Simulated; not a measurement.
How settings move the G0W0 gap of AlN (P6_3mc)

AlN (P6_3mc) from a database structure, relaxed with r2SCAN; one-shot G0W0 without spin-orbit coupling. The values are computed, spin-unpolarised, and not measurements.

```cif
data_structure
_symmetry_space_group_name_H-M 'P 1'
_symmetry_Int_Tables_number 1
_cell_length_a 3.1067
_cell_length_b 3.1067
_cell_length_c 4.9786
_cell_angle_alpha 90.000
_cell_angle_beta 90.000
_cell_angle_gamma 120.000
_cell_volume 41.61
loop_
_atom_site_label
_atom_site_type_symbol
_atom_site_fract_x
_atom_site_fract_y
_atom_site_fract_z
_atom_site_occupancy
Al1 Al 0.66667 0.33333 0.49920 1
Al2 Al 0.33333 0.66667 0.99920 1
N1 N 0.66667 0.33333 0.88080 1
N2 N 0.33333 0.66667 0.38080 1
```

Gaps are read over the mesh points alone. G0W0 values are finite-basis, finite-mesh values.
```
 start       potentials      frequency model     mesh  empty bands  screening cutoff (eV)  Kohn-Sham gap (eV)  G0W0 gap (eV)
   PBE              PAW  contour deformation    6×6×4          124                    120                4.23           5.83
   PBE              PAW  contour deformation    6×6×4          308                    220                4.23           5.95
   PBE              PAW  contour deformation    6×6×4          566                    300                4.23           5.97
 HSE06              PAW  contour deformation    6×6×4          308                    220                5.60           6.60
r2SCAN              PAW  contour deformation    6×6×4          308                    220                4.88           6.30
  PBE0              PAW  contour deformation    6×6×4          308                    220                6.33           6.80
   PBE              PAW     Godby-Needs pole    6×6×4          308                    220                4.23           5.87
   PBE              PAW  contour deformation  12×12×6           67                     80                4.23           5.66
   PBE  norm-conserving  contour deformation    6×6×4          308                    220                4.23           5.96
```

G0W0 moves the gap on the mesh from 4.23 eV (PBE) to 5.97 eV (direct at Γ). Renormalisation factors Z lie between 0.77 and 0.83.

Raising bands and cutoff together moves the gap by +0.12 eV (120 to 220 eV), then +0.02 eV (220 to 300 eV); the last step is small, which bounds nothing strictly. Starting from HSE06 (5.60 eV against PBE's 4.23 eV) gives 6.60 eV, +0.65 eV from G0W0@PBE at the same screening cutoff. Starting from r2SCAN (4.88 eV against PBE's 4.23 eV) gives 6.30 eV, +0.35 eV from G0W0@PBE at the same screening cutoff. Starting from PBE0 (6.33 eV against PBE's 4.23 eV) gives 6.80 eV, +0.85 eV from G0W0@PBE at the same screening cutoff. The Godby-Needs plasmon pole differs from contour deformation by -0.08 eV. Norm-conserving potentials (wave cutoff 1240 eV against 420 eV) shift the quasiparticle gap by +0.01 eV and the PBE gap by 0.00 eV. r2SCAN runs take a wave cutoff of 500 eV.

Time and hardware: 9 timed runs behind this (inputs of 4 atoms) took 6.9 s to 3 min of wall time each (median 20 s), on one NVIDIA H100 GPU, with 4 threads of AMD EPYC 7R13 (Zen 3). The hosts were shared with other jobs. The program was a development build.
